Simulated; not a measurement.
**LiAlH₄: excitons and shallow donors from band masses and screening**

Theory: DFT PBE+D3(BJ), scalar-relativistic, plane waves, PAW.

Settings: cutoff 420 eV, Γ-centred mesh 6×4×4 on the computed 24-atom cell, Gaussian smearing of 0.02 eV; no spin polarisation.

Relaxed cell: P2_1/c, a = 4.669 Å, b = 6.891 Å, c = 7.857 Å, α = 90.00°, β = 112.33°, γ = 90.00°, 24 atoms in the primitive cell. Whether it is the stable form of this composition wasn't checked.

The calculation gives a Kohn–Sham gap of 4.15 eV, an electron mass of 0.678 mₑ and a hole mass of 0.879 mₑ (harmonic means over x, y, z and over the bands degenerate at each edge), and ε∞ = 3.69 (independent particles, mean of the diagonal). Masses and screening differ among the axes, which the isotropic model averages.

Question: Estimate the binding energy and radius of a Wannier–Mott exciton and of a shallow donor, and say whether the hydrogenic model can hold.

Answer: The reduced mass is μ = mₙmₕ/(mₙ + mₕ) = 0.383 mₑ, with mₙ and mₕ the band masses. With E_b = 13.606 eV × μ/ε² and a = 0.529 Å × ε/μ (μ in mₑ) the exciton has E_b = 382 meV and a = 5.1 Å. For a donor μ is the electron mass: 676 meV and 2.9 Å. The radius isn't large against the shortest lattice vector (4.67 Å), so the continuum picture is doubtful and the numbers are only a scale. In a polar crystal the ions screen too, so a state bound more weakly than an optical phonon feels the larger static constant, which lowers the energy and widens the orbit. The other way, the small Kohn–Sham gap and the missing local fields make ε∞ too large and the masses tend to be too light, which underbinds. The edges lie at different points of the zone, so the exciton is indirect.

Cost: 4 runs of about 6.5 core-minutes in all, on AMD EPYC 9R45 (Zen 5) (shared hosts).